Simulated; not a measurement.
## ScCuO₂, a database entry at a rescaled volume

```
CELL_PARAMETERS angstrom
1.59866 0.92298 5.66413
-3.19732 1.84597 11.32826
0.00000 -1.84598 5.66413
ATOMIC_POSITIONS crystal
Sc 0.50000 0.25000 0.50000
Sc 0.50000 0.75000 0.50000
O 0.10520 0.05260 0.10520
O 0.10520 0.55260 0.10520
O 0.89480 0.44740 0.89480
O 0.89480 0.94740 0.89480
Cu 0.00000 0.00000 0.00000
Cu 0.00000 0.50000 0.00000
```

Method: r2SCAN, with U = 2.67 eV and J = 0.86 eV on Cu d (all-electron-ortho-atomic projectors), collinear spin; PAW, plane waves to 500 eV, 7×4×7 (shifted by 0.5, 0.5, 0.5 steps) mesh, fermi-dirac occupations (width 0.1 eV), atoms fixed.

The state carries no moments; the state need not be the lowest.

(1) Metal or insulator? Give the gap.

(2) Describe some of the short contacts.

(3) Is the cell too large or too small?

(4) How is the charge shared?

Origin: a database entry at a rescaled volume. Caveats: the input typed no starting moments; an odd or shifted mesh can miss the band edges, so this level's true gap may be smaller.

Results:

(1) The gap on the k mesh is 2.70 eV; the mesh may miss the band edges, so the true gap of this level can be smaller.

(2) O–Cu at 1.79 Å: least valence density 0.94 e/Å³ and ELF 0.25 there. Sc–O at 2.12 Å: least valence density 0.48 e/Å³ and ELF 0.15 there. Both are smooth PAW fields, read partly inside the augmentation spheres.

(3) The pressure is 2.5 GPa (compression positive), so with the atoms held at these fractions the cell would first expand; the forces are large, so a full relaxation may end otherwise. The principal stresses 0.3, 0.3, 7.0 GPa differ, so its shape would change too.

(4) Bader charges in e: Sc +2.09, Cu +0.58, O -1.34. In the mean Sc gives up most and O takes most.

Time and hardware: the run behind this (8 atoms in its input) took 1.8 min (wall time) on one thread (processor not recorded). The program was a development build.
